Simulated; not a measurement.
# ZrGe2, relaxed

Wanted: the geometry at rest of ZrGe2 (a database structure at a slightly changed volume), relaxing the atoms in a fixed cell, and its electronic structure there.

All numbers below are computed with an electronic-structure code (DFT, PBE, no spin polarisation, plane waves, PAW).

## (1) Geometry

Symmetry: Cmcm, No. 63, orthorhombic system. Conventional cell: a = 3.807 Å, b = 15.046 Å, c = 3.778 Å, α = 90.00°, β = 90.00°, γ = 90.00°. Around Ge (site symmetry m2m) lie 4 Ge at 2.68 Å and 4 Zr at 2.87 to 2.88 Å. Zr (site symmetry m2m) has 10 Ge at 2.77 to 3.13 Å as nearest neighbours. Ge (site symmetry m2m) has 2 Ge at 2.59 Å and 4 Zr at 2.77 Å as nearest neighbours.

As a file:

```
CELL_PARAMETERS angstrom
3.80716 0.00000 0.00000
1.90358 -7.52279 0.00000
0.00000 0.00000 -3.77833
ATOMIC_POSITIONS crystal
Ge 0.75000 0.50000 0.75000
Ge 0.25000 0.50000 0.25000
Zr 0.10600 0.78800 0.75000
Zr 0.89400 0.21200 0.25000
Ge 0.44100 0.11800 0.75000
Ge 0.55900 0.88200 0.25000
```

The first density is read from a saved solution for the starting cell.

## (2) The relaxation

File input.yaml:

```yaml
crystal:
  lattice:
    - [3.80716, 0.0, 0.0]
    - [1.90358, -7.522792, 0.0]
    - [0.0, 0.0, -3.778325]
  atoms:
    - { symbol: Ge, position: [0.75, 0.5, 0.75] }
    - { symbol: Ge, position: [0.25, 0.5, 0.25] }
    - { symbol: Zr, position: [0.106, 0.788, 0.75] }
    - { symbol: Zr, position: [0.894, 0.212, 0.25] }
    - { symbol: Ge, position: [0.441, 0.118, 0.75] }
    - { symbol: Ge, position: [0.559, 0.882, 0.25] }
  symmetry: { tolerance: 0.0003 }
kpoints:
  mp_grid: { grid: [5, 5, 5], shift: [0, 0, 0] }
magnetization:
  spin_polarized: false
scf:
  occupations: { method: fermi_dirac }
  lower_state_search: "off"
hamiltonian:
  pseudopotentials: { kind: paw }
  xc: pbe
basis:
  ecutwfc: 420
  fft_grid_basis: typed
relax:
  max_steps: 80
  f_tol: 0.03
output:
  forces: true
  stress: true
  eigenvalues: true
  bader: true
  populations: true
  elf: true
  write_potential: true
  volumetric_format: npy
  dos:
    e_range: [-12, 8]
    de: 0.05
    projected: { site_lists: { Ge: [Ge], Zr: [Zr] } }
  write_density: true
checkpoint:
  read: saved_state
```

Started as:

```sh
$ dft run input.yaml --threads 2 --pin off --max-ram 3584MiB --backend cpu --events-out ev --progress --plain --runs-dir out
```

What it wrote:

```text
Warning: output.stress: scf.convergence.dr2_threshold = 1e-7 eV (the SCF's general default) is looser than the 6e-10 eV advised for a printed stress (1e-10 eV for each atom of the cell: 6). What an SCF threshold leaves in a stress goes as its square root, and in the free energy as the threshold itself, and one threshold admits the most on a small cell: of the crystals measured, under no hybrid functional and no lock of the moments, on runs that ended without the residual-converged pass, on stresses that held no estimate of that error, the worst erred by over 100 MPa in a component at 1e-7 eV an atom and by under 5 at 1e-10. Every solve of this run answers to scf.convergence.dr2_threshold, and the tensor of one is reported: a single SCF on the reported geometry and on this run's grids (its basis.xc_grid and basis.ecutrho_ratio typed), with scf.convergence.dr2_threshold at 6e-10 eV or tighter, prints it and tightens no other solve. Else set scf.convergence.dr2_threshold to 6e-10 eV or tighter. The threshold is an SCF's pass mark: one that does not reach it within its budget of iterations ends unconverged, or closes short of it on a stop that the run arms, and scf.convergence.dr2_threshold's page says what that costs each kind of run
Warning: checkpoint.read: basis.xc_grid differs: saved 1, current 2 (points along each axis for each point of the dense box; where the key is left out runs that use forces, runs that use the stress, dielectric runs by a finite field, finite-displacement phonons, runs of phonons.displacement_patterns under a GGA or a meta-GGA, phonons by method: dfpt, dielectric runs by the response, runs on support functions, runs on PAW files under a meta-GGA or a hybrid on one, runs at kind: all_electron or under a hybrid on a GGA, runs under a text's formulas of a gradient, and runs on PAW files that evaluate rPW86 or Becke's exchange or LYP's correlation can take a finer level, which can go by the root key accuracy; a number is taken as typed: the saved number, typed, holds this deck to the state's level, where the deck is accepted there); the SCF iterates at this deck's level from the saved density; a trajectory continued from that state goes on on another energy surface; basis.xc_grid: 1, typed and accepted, keeps it on the saved one
Warning: RAYON_NUM_THREADS=2 ignored (pool sized by the plan → 2); use --threads N
Engine: dft, x86_64-unknown-linux-gnu
Pseudopotentials: kind: paw
Pseudopotential: Ge, paw, valence charge 14, recommended cutoff 420 eV (normal), Ge.paw
Pseudopotential: Zr, paw, valence charge 12, recommended cutoff 420 eV (normal), Zr.paw
Functional definition: PBE
  parameter kappa = 0.804
  parameter beta = 0.06672455060314922
  exchange = pbe_x(kappa = kappa, mu = beta*pi^2/3)
  correlation = pbe_c(beta = beta)
Crystal: 6 atoms, lattice volume = 108.213 Å³
Basis set: ecut = 420 eV, 2095 PW (Γ), exchange–correlation on 54×108×54 points (8 copies of the dense FFT grid, shifted against one another)
Bands: 48, of which v1, the nominal top of the filled ones, is band 40 counted from 1 (39 counted from 0)
Symmetry: 8 space group operations
Space group: Cmcm (ITA 63), of the structure as read, at distance tolerance 1.4e-3 Å
k-points: 27 of 125
Non-local potential: Ge, projectors of the file, l = 0: 2, l = 1: 2, l = 2: 3, l = 3: 1
Non-local potential: Zr, projectors of the file, l = 0: 3, l = 1: 2, l = 2: 2, l = 3: 2
PAW form: soft (Blöchl's): semilocal exchange-correlation on the pseudo side does not see the compensation charge
PAW one-centre angular grid: Ge, 590 points (default); XC on 64 Gauss nodes
PAW one-centre angular grid: Zr, 590 points (default); XC on 64 Gauss nodes
Initial density: read from a saved state, or passed on in memory by an earlier SCF of this step, an earlier step, the calling program or the single point that the run made first
Initial wavefunctions: pseudopotential atomic-orbital guess
Functional: x = pbe(κ = 0.804, μ = 0.2195149727645171), c = pbe(β = 0.06672455060314922)
iter 1 solved again at ethr=4.34e-6 eV; its pass at ethr=3.10e-3 eV (dr2=3.48e-3 eV) is discarded
SCF iter   1: F=—  HF=-25551.275701 eV  |F-HF|=—  |Δ(HF+E_count)|=         —  Δρ=1.58e-3  dr2=3.48e-3  ethr=4.34e-6  ⟨swp⟩=2.1  Hψ=6849  notcnv=0
preconditioner: auto → Kerker (q_TF=auto, 2.594 Å⁻¹)  [metal: Δε(μ)=0.021 eV  Ē_g=20.978 eV  σ=0.100 eV  W_gap=0.05  n_scr=32 (ndim 8)  ℏωp=31.1 eV  f_vac=0.000  D(μ)=1.87/eV (n_scr^D=10)]
SCF iter   2: F=—  HF=-25551.275495 eV  |F-HF|=—  |Δ(HF+E_count)|=   2.06e-4  Δρ=8.84e-4  dr2=1.10e-3  ethr=4.34e-6  ⟨swp⟩=2.0  Hψ=1394  notcnv=0
SCF iter   3: F=—  HF=-25551.275405 eV  |F-HF|=—  |Δ(HF+E_count)|=   9.02e-5  Δρ=2.11e-4  dr2=9.78e-5  ethr=1.38e-6  ⟨swp⟩=2.8  Hψ=2199  notcnv=0
SCF iter   4: F=—  HF=-25551.275398 eV  |F-HF|=—  |Δ(HF+E_count)|=   6.81e-6  Δρ=7.89e-5  dr2=2.14e-5  ethr=1.22e-7  ⟨swp⟩=2.0  Hψ=2157  notcnv=0
SCF iter   5: F=—  HF=-25551.275393 eV  |F-HF|=—  |Δ(HF+E_count)|=   4.66e-6  Δρ=2.81e-5  dr2=1.91e-6  ethr=2.68e-8  ⟨swp⟩=2.0  Hψ=2160  notcnv=0
SCF iter   6: F=-25551.275393 eV  HF=-25551.275393 eV  |F-HF|=4.78e-8  |Δ(HF+E_count)|=   8.70e-8  Δρ=5.39e-6  dr2=7.03e-8  ethr=1.25e-10  ⟨swp⟩=6.7  Hψ=8003  notcnv=0
SCF 1 converged in 6 iterations: F = -25551.275393 eV  dr2 = 7.03e-8
relax step   1: F+E_penalty+E_count = -25551.27539294 eV  Δ(F+E_penalty+E_count) = +0.000e0 eV  max|allowed force component| = 3.214e-1 eV/Å  Δτ_max = 0.0000 Å  (6 SCF iters, accepted)
Initial density: handed on by an earlier stage of this run
Initial wavefunctions: those handed on with the density
iter 1 solved again at ethr=7.77e-4 eV; its pass at ethr=3.10e-3 eV (dr2=6.22e-1 eV) is discarded
SCF iter   1: F=—  HF=-25551.315558 eV  |F-HF|=—  |Δ(HF+E_count)|=         —  Δρ=8.18e-3  dr2=6.24e-1  ethr=7.77e-4  ⟨swp⟩=1.0  Hψ=4099  notcnv=0
preconditioner: auto → Kerker (q_TF=auto, 2.594 Å⁻¹)  [metal: Δε(μ)=0.036 eV  Ē_g=20.907 eV  σ=0.100 eV  W_gap=0.09  n_scr=32 (ndim 8)  ℏωp=31.1 eV  f_vac=0.000  D(μ)=1.79/eV (n_scr^D=10)]
SCF iter   2: F=—  HF=-25551.266256 eV  |F-HF|=—  |Δ(HF+E_count)|=   4.93e-2  Δρ=5.30e-3  dr2=2.89e-1  ethr=7.77e-4  ⟨swp⟩=1.0  Hψ=1297  notcnv=0
SCF iter   3: F=—  HF=-25551.221072 eV  |F-HF|=—  |Δ(HF+E_count)|=   4.52e-2  Δρ=1.77e-3  dr2=9.69e-3  ethr=3.62e-4  ⟨swp⟩=2.0  Hψ=1712  notcnv=0
SCF iter   4: F=—  HF=-25551.218779 eV  |F-HF|=—  |Δ(HF+E_count)|=   2.29e-3  Δρ=8.22e-4  dr2=8.98e-4  ethr=1.21e-5  ⟨swp⟩=2.0  Hψ=2266  notcnv=0
SCF iter   5: F=—  HF=-25551.218599 eV  |F-HF|=—  |Δ(HF+E_count)|=   1.80e-4  Δρ=2.89e-4  dr2=9.06e-5  ethr=1.12e-6  ⟨swp⟩=2.0  Hψ=2165  notcnv=0
SCF iter   6: F=—  HF=-25551.218594 eV  |F-HF|=—  |Δ(HF+E_count)|=   4.82e-6  Δρ=6.68e-5  dr2=6.95e-6  ethr=1.13e-7  ⟨swp⟩=2.5  Hψ=2205  notcnv=0
SCF iter   7: F=-25551.218592 eV  HF=-25551.218595 eV  |F-HF|=2.26e-6  |Δ(HF+E_count)|=   3.16e-7  Δρ=3.05e-5  dr2=8.88e-7  ethr=8.07e-9  ⟨swp⟩=10.1  Hψ=10839  notcnv=0
SCF 2 converged in 7 iterations: F = -25551.218592 eV  dr2 = 8.88e-7
relax step   2: F+E_penalty+E_count = -25551.21859229 eV  Δ(F+E_penalty+E_count) = +5.680e-2 eV  max|allowed force component| = 8.901e-1 eV/Å  Δτ_max = 0.0998 Å  (7 SCF iters, dr2 threshold 6.46e-6 eV, rejected (line search))
iter 1 solved again at ethr=3.64e-4 eV; its pass at ethr=3.10e-3 eV (dr2=2.91e-1 eV) is discarded
SCF iter   1: F=—  HF=-25551.334811 eV  |F-HF|=—  |Δ(HF+E_count)|=         —  Δρ=5.74e-3  dr2=2.90e-1  ethr=3.64e-4  ⟨swp⟩=1.0  Hψ=3934  notcnv=0
preconditioner: auto → Kerker (q_TF=auto, 2.594 Å⁻¹)  [metal: Δε(μ)=0.050 eV  Ē_g=20.985 eV  σ=0.100 eV  W_gap=0.12  n_scr=32 (ndim 8)  ℏωp=31.1 eV  f_vac=0.000  D(μ)=1.88/eV (n_scr^D=10)]
SCF iter   2: F=—  HF=-25551.311389 eV  |F-HF|=—  |Δ(HF+E_count)|=   2.34e-2  Δρ=3.86e-3  dr2=1.49e-1  ethr=3.63e-4  ⟨swp⟩=1.0  Hψ=1296  notcnv=0
SCF iter   3: F=—  HF=-25551.286962 eV  |F-HF|=—  |Δ(HF+E_count)|=   2.44e-2  Δρ=1.26e-3  dr2=6.68e-3  ethr=1.86e-4  ⟨swp⟩=2.0  Hψ=1653  notcnv=0
SCF iter   4: F=—  HF=-25551.285537 eV  |F-HF|=—  |Δ(HF+E_count)|=   1.43e-3  Δρ=6.95e-4  dr2=4.22e-4  ethr=8.35e-6  ⟨swp⟩=2.0  Hψ=2255  notcnv=0
SCF iter   5: F=—  HF=-25551.285508 eV  |F-HF|=—  |Δ(HF+E_count)|=   2.84e-5  Δρ=1.46e-4  dr2=4.13e-5  ethr=5.27e-7  ⟨swp⟩=2.0  Hψ=2104  notcnv=0
SCF iter   6: F=—  HF=-25551.285515 eV  |F-HF|=—  |Δ(HF+E_count)|=   6.43e-6  Δρ=4.79e-5  dr2=3.25e-6  ethr=5.16e-8  ⟨swp⟩=2.0  Hψ=1552  notcnv=0
SCF iter   7: F=—  HF=-25551.285515 eV  |F-HF|=—  |Δ(HF+E_count)|=   3.26e-8  Δρ=1.21e-5  dr2=2.19e-7  ethr=4.07e-9  ⟨swp⟩=2.0  Hψ=2091  notcnv=0
SCF iter   8: F=-25551.285515 eV  HF=-25551.285515 eV  |F-HF|=6.10e-8  |Δ(HF+E_count)|=   4.40e-8  Δρ=5.81e-6  dr2=3.51e-8  ethr=1.25e-10  ⟨swp⟩=8.1  Hψ=8345  notcnv=0
SCF 3 converged in 8 iterations: F = -25551.285515 eV  dr2 = 3.51e-8
relax step   3: F+E_penalty+E_count = -25551.28551469 eV  Δ(F+E_penalty+E_count) = -1.012e-2 eV  max|allowed force component| = 2.973e-2 eV/Å  Δτ_max = 0.0247 Å  (8 SCF iters, accepted)
SCF converged after 8 iterations
Free energy (F): -25551.285515 eV
Harris-Foulkes:  -25551.285515 eV  (|F-HF|=6.10e-8)
Internal energy: -25551.228173 eV  (E = F + TS)
E sigma→0 (E₀):  -25551.256844 eV
Entropy (-TS):   -0.057342 eV (-9.557 meV/atom)
Fermi energy:    14.195228 eV
--- Per-component energies (eV) ---
  E_band       = -486.015951
  E_kinetic    = 1118.639839
  E_local      = -9585.969655  (includes V_loc(G=0)·N_el)
  E_nonlocal   = 1831.652232
  E_hartree    = 4102.789463
  E_xc         = -631.088855
  E_vxc        = -647.846761  (∫ρ·V_xc dr)
  E_paw        = -13985.227915  (= ΣΔE_a)
  E_vpaw       = -1408.085542  (= ΣTr[D̂ρ^β])
  E_aug_tail   = 0.001307  (compensation charges beyond the density's cutoff)
  E_ewald      = -8402.024588
  E_smearing   = -0.057342  (= −TS)
  E_closure    = -0.000000  (closes the sum)
  Σ components = -25551.285515   (vs F -25551.285515, Δ=0.00e0)
--- Forces (eV/Å), atoms counted from 1 ---
  atom   1  Ge     0.00000000     0.00813268     0.00000000
  atom   2  Ge     0.00000000    -0.00813268     0.00000000
  atom   3  Zr     0.00000000    -0.02972902     0.00000000
  atom   4  Zr     0.00000000     0.02972902     0.00000000
  atom   5  Ge     0.00000000    -0.00996199     0.00000000
  atom   6  Ge     0.00000000     0.00996199     0.00000000
  max |Σ_I F_I| component: 1.73e-18 eV/Å
--- Stress (GPa, compression-positive) ---
        3.744824       0.000000       0.000000
        0.000000       2.352846       0.000000
        0.000000       0.000000       2.783127
  P = ⅓ Tr σ = 2.9603 GPa (29.603 kbar)
--- Band table (eV; the first three rows and the last of 27) ---
  k-point 0: bands = ["-34.9037", "-34.8942", "-13.0807", "-12.9820", "-12.9674", "-12.9595", "-12.9446", "-12.9187", "-10.5769", "-10.5718", "-10.5245", "-10.4719", "-10.4493", "-10.4442", "-10.4301", "-10.3956", "-10.3928", "-10.3792", "-10.3758", "-10.3618", "-10.3604", "-10.3504", "-10.3446", "-10.3082", "-10.2869", "-10.2855", "-10.2459", "-10.2223", "1.6430", "3.3419", "5.6835", "9.9490", "11.3967", "11.4110", "11.4456", "11.4571", "12.0745", "12.2210", "12.2357", "13.9184", "15.4219", "15.6272", "15.7185", "16.1416", "16.3105", "16.3362", "16.8596", "16.9813"]
  k-point 1: bands = ["-34.9005", "-34.8928", "-13.0714", "-13.0008", "-12.9844", "-12.9728", "-12.9623", "-12.9555", "-10.5640", "-10.5407", "-10.5102", "-10.4552", "-10.4542", "-10.4521", "-10.4156", "-10.4093", "-10.3958", "-10.3655", "-10.3645", "-10.3523", "-10.3497", "-10.3484", "-10.3423", "-10.3216", "-10.2940", "-10.2926", "-10.2581", "-10.2565", "2.0924", "3.6912", "6.0201", "8.0846", "9.4220", "11.5156", "11.7492", "12.0459", "12.0606", "12.2636", "13.1713", "13.9599", "14.7122", "15.0312", "15.1440", "15.7652", "16.3403", "17.0424", "17.3494", "17.6700"]
  k-point 2: bands = ["-34.8944", "-34.8915", "-13.0829", "-13.0759", "-12.9956", "-12.9870", "-12.9827", "-12.9729", "-10.5278", "-10.4833", "-10.4781", "-10.4573", "-10.4450", "-10.4425", "-10.4257", "-10.4120", "-10.3683", "-10.3619", "-10.3522", "-10.3488", "-10.3461", "-10.3406", "-10.3319", "-10.3304", "-10.3249", "-10.3117", "-10.3105", "-10.2858", "3.3773", "4.7214", "5.3004", "6.2378", "8.5267", "10.1332", "11.8216", "11.9572", "12.4523", "12.4704", "13.7235", "14.2341", "14.7298", "14.8015", "15.6098", "16.4086", "16.4156", "16.5232", "16.5571", "17.2466"]
  k-point 26: bands = ["-34.8892", "-34.8864", "-13.0788", "-13.0743", "-13.0581", "-13.0565", "-12.9904", "-12.9632", "-10.5253", "-10.4795", "-10.4788", "-10.4723", "-10.4462", "-10.4440", "-10.4396", "-10.4381", "-10.3877", "-10.3757", "-10.3744", "-10.3700", "-10.3632", "-10.3550", "-10.3395", "-10.3349", "-10.2882", "-10.2813", "-10.2609", "-10.2436", "4.4735", "5.0337", "5.8947", "6.2607", "8.5736", "9.7472", "10.4278", "10.9240", "11.1335", "11.4599", "11.8855", "12.1106", "15.9035", "16.0076", "16.2332", "16.6410", "16.9008", "17.2634", "17.6180", "17.8109"]
--- Relaxed structure (3 steps of the walk, 2 accepted, 0 SCFs on fresh bases) ---
  F+E_penalty+E_count = -25551.28551469 eV   max|allowed force component| = 2.973e-2 eV/Å
  atoms:
    - { symbol: Ge, position: [0.7501701613921321, 0.49965967721573573, 0.75] }
    - { symbol: Ge, position: [0.2498298386078679, 0.5003403227842642, 0.25] }
    - { symbol: Zr, position: [0.10435824551586542, 0.7912835089682692, 0.75] }
    - { symbol: Zr, position: [0.8956417544841346, 0.20871649103173084, 0.25] }
    - { symbol: Ge, position: [0.44012535425236, 0.11974929149527999, 0.75] }
    - { symbol: Ge, position: [0.55987464574764, 0.88025070850472, 0.25] }
--- Löwdin populations: 6 sites ---
  site symbol       q [e]
     0     Ge     14.0893
     1     Ge     14.0893
     2     Zr     11.6676
     3     Zr     11.6676
     4     Ge     14.1583
     5     Ge     14.1583
  spilling = 0.002122 (of n_electrons = 80.000000)
--- Bader charges: 6 sites ---
  site symbol  charge [e]  shift [e]
     0     Ge     -0.4985     0.0000
     1     Ge     -0.4985     0.0000
     2     Zr      1.3285     0.0000
     3     Zr      1.3285     0.0000
     4     Ge     -0.8300     0.0000
     5     Ge     -0.8301     0.0000
  estimated error of the sums over rays = 7.7e-4 e
```

Wall time 28 s (2 threads of Intel Xeon 6975P-C (Granite Rapids), shared host); peak memory 0.5 GiB.

The steps of the relaxation:

| step | energy from step 1 (eV/cell) | largest force component (eV/Å) |
| --- | --- | --- |
| 1 | 0.0000 | 0.3214 |
| 2x | 0.0568 | 0.8901 |
| 3 | -0.0101 | 0.0297 |

Step 1 is the start. 1 step was tried and not accepted (marked x).

The largest move, 0.02 Å, is shared by several atoms, Zr3 among them.

## (3) Density of states

Counts of states in windows (eV from the Fermi level; tetrahedra), total and projected:

| from | to | total | Ge s | Ge p | Zr d |
| --- | --- | --- | --- | --- | --- |
| -8.0 | -7.0 | 1.42 | 0.90 | 0.23 | 0.22 |
| -7.0 | -6.0 | 0.78 | 0.46 | 0.19 | 0.11 |
| -6.0 | -5.0 | 0.82 | 0.10 | 0.52 | 0.12 |
| -5.0 | -4.0 | 2.12 | 0.20 | 1.34 | 0.41 |
| -4.0 | -3.0 | 3.11 | 0.17 | 2.00 | 0.74 |
| -3.0 | -2.0 | 5.05 | 0.13 | 2.87 | 1.90 |
| -2.0 | -1.0 | 3.58 | 0.14 | 1.61 | 1.74 |
| -1.0 | 0.0 | 1.48 | 0.09 | 0.54 | 0.81 |
| 0.0 | 1.0 | 2.37 | 0.17 | 0.74 | 1.36 |
| 1.0 | 2.0 | 3.89 | 0.45 | 0.93 | 2.25 |

The bands computed are complete only to about 2.8 eV above the Fermi level.

## (4) Charges

By element, from the tables in the log (a charge is positive for electrons lost): Löwdin charges also hold the electrons that the projection spills.

| element | atoms | Bader charge (e) | Bader volume (Å³) | Löwdin charge (e) |
| --- | --- | --- | --- | --- |
| Ge | 4 | -0.83 to -0.50 | 19.1 to 20.2 | -0.16 to -0.09 |
| Zr | 2 | +1.33 | 14.8 | +0.33 |

Löwdin charges rest on a small set of atomic orbitals that misses 0.2 % of the electrons, so they need not add up to the cell's charge and can differ from Bader's even in sign.

## (5) Real-space fields

Maps in the plane spanned by a and b at height 0.750 along c (axes of the input's cell), one cell: a runs left to right (12 points from zero), b bottom to top (24 points), 76° apart. These are the smooth PAW fields, not the true ones near the nuclei.

Valence density. Ten steps from '0' (0.06 e/Å³) to '9' (56.70 e/Å³), finer at the low end (step k begins (100^(k/10) - 1)/99 of the way up):
```
000000000000
111000000001
333100000002
444310000013
434420000013
444420000002
233310000001
011100000000
000000011100
000000112211
000000126741
100000127972
100000014762
000000001221
000000000110
000000000000
000000000000
000000000000
000122110000
001257521000
001269831000
000147731000
000012321000
000001110000
```

ELF. Ten even steps from '0' (0.01) to '9' (0.82):
```
111244444311
553113333113
999511332127
858931232139
703971132139
966971133117
899951255412
245422577752
311125765666
632236543345
543235430014
442124420102
442113441002
431001344334
531000255666
531111135777
433333333555
456544565433
466543457533
476410146743
476400025763
466410014664
356542134664
224543334542
```

Atoms within 0.2 Å of the plane, in fractions of a and b: Ge at (0.75, 0.50), Zr at (0.10, 0.79), Ge at (0.44, 0.12).

Along short contacts, where the density is least:

| contact | length (Å) | minimum at (fraction) | density (e/Å³) | ELF |
| --- | --- | --- | --- | --- |
| Ge5–Ge6 | 2.611 | 0.50 | 0.343 | 0.50 |
| Zr3–Ge6 | 2.764 | 0.50 | 0.298 | 0.35 |

```
fraction  Ge5–Ge6  Zr3–Ge6
     0.2      3.8     3.49
     0.3    0.793     1.37
     0.4    0.409    0.427
     0.5    0.343    0.298
     0.6    0.409    0.391
     0.7    0.793    0.717
     0.8      3.8     3.03
```

(Smooth valence density in e/Å³ at fractions of each contact.)

## (6) What came out

| quantity | value |
| --- | --- |
| moves | 1 |
| energy gained | 1.7 meV/atom |
| largest move | 0.02 Å (Zr) |
| space group (0.01 Å), before / after | Cmcm / Cmcm |
| pressure left in the fixed cell | 3.0 GPa |
| character | metal |
| density of states, mean within 0.25 eV of the Fermi level | 0.72 per eV per cell |
| Bader charges | Ge -0.83 to -0.50, Zr +1.33 e |

In the fixed cell the largest move of an atom is 0.02 Å; the energy fell by 1.7 meV per atom. The fixed cell still holds a mean pressure of 3.0 GPa, so it would expand if let free. With 8 symmetry operations imposed, the end may be a saddle point towards distortions that break them. The cell is metallic; within 0.25 eV of the Fermi level the density of states averages 0.72 per eV per cell, mostly Zr d (56 %) and Ge p (33 %), but it varies sharply: 0.29 at the Fermi level itself, on this mesh. By Bader's partition Zr gives up most (+1.33 e) and Ge takes most (-0.66 e).

Caveats: the k mesh is coarse for a cell without a gap; the SCF threshold is loose for a stress.
